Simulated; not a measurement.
The cell is a 4-atom cell of ZnCdSe2 (R3m) from a materials database; cell and atoms were relaxed with r2SCAN. Space group R3m (No. 160), trigonal; a = 4.159 Å, c = 20.590 Å in the conventional setting, 25.70 Å³ an atom. Around Zn lie 4 Se at 2.44–2.51 Å; around Cd lie 4 Se at 2.61–2.64 Å; around Se lie 3 Zn at 2.51 Å and 1 Cd at 2.64 Å; around Se lie 1 Zn at 2.44 Å and 3 Cd at 2.61 Å.

```yaml
crystal:
  lattice:
    - [2.07944, 1.20056, 6.86317]
    - [-2.07944, 1.20056, 6.86317]
    - [0.00000, -2.40113, 6.86317]
  atoms:
    - { symbol: Zn, position: [0.49959, 0.49959, 0.49959] }
    - { symbol: Cd, position: [0.00183, 0.00183, 0.00183] }
    - { symbol: Se, position: [0.13025, 0.13025, 0.13025] }
    - { symbol: Se, position: [0.61833, 0.61833, 0.61833] }
```

The questions ask for values computed with an electronic-structure code on this geometry. No magnetic order and no zero-point or thermal motion.

(1) What gap does r2SCAN give, and where are the band edges?

(2) How does the gap change from r2SCAN to LDA (8×8×8)?

(3) What does PBE give for the gap (8×8×8 mesh)?

(4) Estimate the gap with PBE+SOC on 8×8×8.

(5) Roughly how does the cost of the PBE+SOC run (8×8×8) compare with r2SCAN's (8×8×8)?

(6) What do these levels agree on?

Answers

(1) r2SCAN gives a direct gap of 1.20 eV at Γ.

(2) With LDA the gap is 0.43 eV and direct, at Γ. The gap differs by -0.77 eV from r2SCAN's.

(3) With PBE the gap is 0.69 eV and direct, at Γ. The gap differs by -0.51 eV from r2SCAN's.

(4) With PBE+SOC the gap is 0.57 eV and direct, at Γ. Spin-orbit coupling itself accounts for -0.12 eV. The gap differs by -0.63 eV from r2SCAN's.

(5) About 3 times as much (3 core-minutes against 60 core-seconds, on 2 threads of Arm Neoverse V2 (shared host)).

(6) For gaps to 0.1 eV, spin-orbit coupling (up to 0.12 eV here) has to be included. All these functionals give a gap of the same kind, direct.

Only the levels marked +SOC include spin-orbit coupling.
